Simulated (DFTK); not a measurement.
Wanted: the native input for a DFTK 0.8.2 run.

| Quantity | Value |
| --- | --- |
| Task | single point |
| Functional | PBEsol |
| Potentials or basis | dojo.nc.sr.pbesol.v0_4_1.standard.upf (PBEsol) |
| Cutoff | 1170 eV |
| k mesh | 9 × 9 × 4 |
| Occupations | fermi-dirac, width 0.05 eV |
| Spin | no spin polarisation |
| Valence electrons | Se 16, Ta 13 |
| SCF tolerance on the density | 1e-06 |

The system is TaSe2.

```xyz
3
Lattice="3.5098 0.0000 0.0000 -1.7549 3.0396 0.0000 0.0000 0.0000 6.5996" Properties=species:S:1:pos:R:3 pbc="T T T"
Ta    0.0000    0.0000    0.0000
Se    0.0000    2.0264    1.6275
Se    1.7549    1.0132    4.9721
```

The cell is a database's computed one.

The input as run:

run.jl

```julia
using DFTK
using PseudoPotentialData
using Unitful, UnitfulAtomic
using LinearAlgebra, Printf
include("save.jl")
disable_threading()

# lattice vectors are the columns
lattice = austrip(1u"Å") * [  3.5098476785  -1.7549238393            0.0;
                      0.0    3.039617253            0.0;
                      0.0            0.0     6.59959885]
symbols   = [:Ta, :Se, :Se]
positions = [[0.0, 0.0, 0.0],
             [0.3333333333, 0.6666666667, 0.24660727],
             [0.6666666667, 0.3333333333, 0.75339273]]
pseudopotentials = PseudoFamily("dojo.nc.sr.pbesol.v0_4_1.standard.upf")
elements = Dict(s => ElementPsp(s, pseudopotentials) for s in unique(symbols))
atoms    = [elements[s] for s in symbols]

build_model(lattice, positions; symmetries=true) =
    model_DFT(lattice, atoms, positions;
              functionals=PBEsol(),
              temperature=austrip(0.05u"eV"),
              smearing=Smearing.FermiDirac(),
              symmetries)
Ecut  = 43.0  # hartree
kgrid = [9, 9, 4]
tol   = 1e-6
to_GPa = ustrip(uconvert(u"GPa", 1u"hartree/bohr^3"))

model = build_model(lattice, positions)
basis = PlaneWaveBasis(model; Ecut, kgrid)
display(basis)
scfres = self_consistent_field(basis;
                               tol,
                               nbandsalg=AdaptiveBands(model; n_bands_converge=28))
display(scfres.energies)
@printf "Fermi level: %.6f eV\n" ustrip(auconvert(u"eV", something(scfres.εF, NaN)))
forces = compute_forces_cart(scfres)
println("Forces (eV/Å)")
for (s, f) in zip(symbols, forces)
    @printf "%-3s %12.6f %12.6f %12.6f\n" s ustrip.(auconvert.(u"eV/Å", f))...
end
stress = compute_stresses_cart(scfres)
println("Stress (GPa)")
display(round.(stress * to_GPa; digits=4))
println("Levels at the first k-point (eV): ", round.(ustrip.(auconvert.(u"eV", scfres.eigenvalues[1][1:scfres.n_bands_converge])); digits=4))
save_scf!(scfres; forces, stress)
```

Potentials or basis: dojo.nc.sr.pbesol.v0_4_1.standard.upf (PBEsol).

The run is started by

```sh
$ julia --threads=1 run.jl  # save.jl only writes the numbers to a file and isn't shown; printed stress counts tension as positive; times include loading and compiling
```

It gave:

* Pressure: -2.5 GPa
* Largest force: 0.025 eV/Å
* Band gap on the k mesh: none (metal or under the smearing width)

Caveat: this functional lacks dispersion, which binds the layers, so the pressure and a relaxed spacing across them are unreliable.

It took 5.7 min on 1 thread of Intel(R) Xeon(R) 6975P-C (Granite Rapids), on a shared host, peak memory 3.1 GiB.
